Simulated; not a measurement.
# Ni3Ge (Pm-3m), trigonal deformation path

Method: DFT PBE, scalar-relativistic, plane waves, PAW. The runs took a 420 eV cutoff, a Γ-centred 14×14×14 mesh and Gaussian smearing (0.15 eV). No spin polarisation. A magnetic state may lie lower. Energies are free energies at this smearing, counted from the undisturbed cell; pressure is positive in compression.

The undisturbed cell (relaxed at this level; it needn't be the usual structure):

```
Ni Ge
1.0
     3.57792    0.00000    0.00000
     0.00000    3.57792    0.00000
     0.00000    0.00000    3.57792
Ni Ge
3 1
Direct
  0.50000 0.00000 0.50000
  0.00000 0.50000 0.50000
  0.50000 0.50000 0.00000
  0.00000 0.00000 0.00000
```

At fixed volume and fractional coordinates, lengths along (0.577, 0.577, 0.577) are scaled against those across it; ρ is that ratio over its starting value. The cell is metallic on the mesh throughout. At ρ = 0.500 the cell becomes cubic (Im-3m), and there the slope of the energy vanishes by symmetry.

```csv
ρ,ΔE (meV/atom),pressure (GPa)
0.500,786.4,31.9
0.600,683.9,27.8
0.710,?,?
0.850,125.7,5.3
0.930,26.0,1.2
1.000,0.0,0.0
1.080,30.0,1.4
1.200,?,?
1.410,?,?
1.700,1498.1,77.7
2.000,2745.8,135.8
```

(1) Give the withheld values.

## Answers

(1) ΔE (meV/atom) at ρ = 0.710: 439.5; pressure (GPa) at ρ = 0.710: 18.0; ΔE (meV/atom) at ρ = 1.200: 169.6; pressure (GPa) at ρ = 1.200: 8.4; ΔE (meV/atom) at ρ = 1.410: 611.9; pressure (GPa) at ρ = 1.410: 31.8.

Cost: 11 runs of about 2 core-minutes in all, on Intel Xeon 6975P-C (Granite Rapids) (shared hosts).